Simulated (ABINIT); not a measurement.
Crystal: SnAu (Yuanjiangite).

```
Au Sn
1.0
     4.31400    0.00000    0.00000
    -2.15700    3.73603    0.00000
     0.00000    0.00000    5.51200
Au Sn
2 2
Direct
  0.00000 0.00000 0.50000
  0.00000 0.00000 0.00000
  0.66667 0.33333 0.75000
  0.33333 0.66667 0.25000
```

| Item | Value |
| --- | --- |
| Program | ABINIT 10.8.3 (patched build) |
| Task | relaxation of cell and atoms |
| Functional | PBEsol |
| Potentials or basis | PseudoDojo NC SR PBEsol v0.4.1 standard |
| Cutoff | 1034 eV |
| k mesh | 4 × 4 × 3 |
| Occupations | fermi-dirac, width 0.05 eV |
| Spin | no spin polarisation |

At the start: pressure 1.9 GPa; volume 22.21 Å³/atom.

Where does the relaxation end?

Over 5 steps the energy falls by 2.7 meV/atom and the volume is 22.66 Å³/atom (+2.0 %); space group P6_3/mmc (No. 194, to 0.05 Å).

The path:
```csv
step,energy change (eV),largest force (eV/Å),pressure (GPa),volume (Å³)
1,0.0000,0.0000,1.94,88.84
2,-0.0054,0.0000,1.33,89.37
3,-0.0107,0.0000,0.04,90.57
4,-0.0108,0.0000,-0.02,90.63
5,-0.0109,0.0000,-0.01,90.64
```

Final structure:
```xyz
4
Lattice="4.3507 0.0000 0.0000 -2.1754 3.7679 0.0000 0.0000 0.0000 5.5292" Properties=species:S:1:pos:R:3 pbc="T T T"
Au    0.0000    0.0000    2.7646
Au    0.0000    0.0000    0.0000
Sn    2.1754    1.2560    4.1469
Sn    0.0000    2.5119    1.3823
```

Caveat: the k mesh is coarse (spacing up to 0.42 Å⁻¹), so the values aren't converged.

The PBEsol cell relaxation behind this (4 atoms in its input) took 2.5 min (wall time) on 4 MPI ranks of Arm Neoverse V1. The command was `mpirun --bind-to none -np 4 abinit run.abi > log 2>&1`. The host was shared with other jobs.
